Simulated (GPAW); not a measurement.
InP in GPAW: the effect of target pressure

InP:

```
CELL_PARAMETERS angstrom
0.00000 2.93050 2.93050
2.93050 0.00000 2.93050
2.93050 2.93050 0.00000
ATOMIC_POSITIONS crystal
In 0.00000 0.00000 0.00000
P 0.75000 0.75000 0.75000
```

Alike in all runs:

```yaml
Program: GPAW 26.7.0
Task: relaxation of cell and atoms
Functional: PBEsol
Potentials_or_basis: PAW data sets generated in the run's folder for this functional
Cutoff: 600 eV
Basis: pw
k_mesh: 8 × 8 × 8
Occupations: fermi-dirac, width 0.05 eV
Spin: no spin polarisation
```

Each run relaxes the cell or the atoms first.

```tsv
target pressure	target pressure	relaxed volume (Å³/atom)	gap on the mesh (eV)
0 GPa	-	25.30	0.58
2 GPa	2 GPa	?	?
5 GPa	5 GPa	23.74	0.92
10 GPa	10 GPa	22.60	1.17
20 GPa	20 GPa	20.90	1.25
30 GPa	30 GPa	19.68	1.11
```

**Question.** What does the run with target pressure 2 GPa give?

**Answer.** Relaxed volume 24.60 Å³/atom; gap on the mesh 0.73 eV.

Worked out: In Murnaghan's law V^(-B') rises as a straight line in P. The other rows fit best with B' = 4.0, V0 = 25.31 Å³/atom and B0 = 69 GPa, which gives 24.63 Å³/atom at 2 GPa, against the run's 24.60. A parabola through the other rows of the gap on the mesh, of slope 0.0641 eV per GPa there, gives 0.73 eV, against the run's 0.73.

Caveats: the real-space grid changes only in steps as the cell moves; spin-orbit coupling is left out, which moves the levels of the heavy elements; the volume moved by over 15 % at a fixed basis, so the end points are rough (some runs).

A k mesh can miss the band edges.

Timing: 6 timed runs behind this (PBEsol cell relaxation; inputs of 2 atoms) took 23 to 40 s of wall time each (median 32 s), on one thread of Intel Xeon 6975P-C (Granite Rapids). The hosts were shared with other jobs.
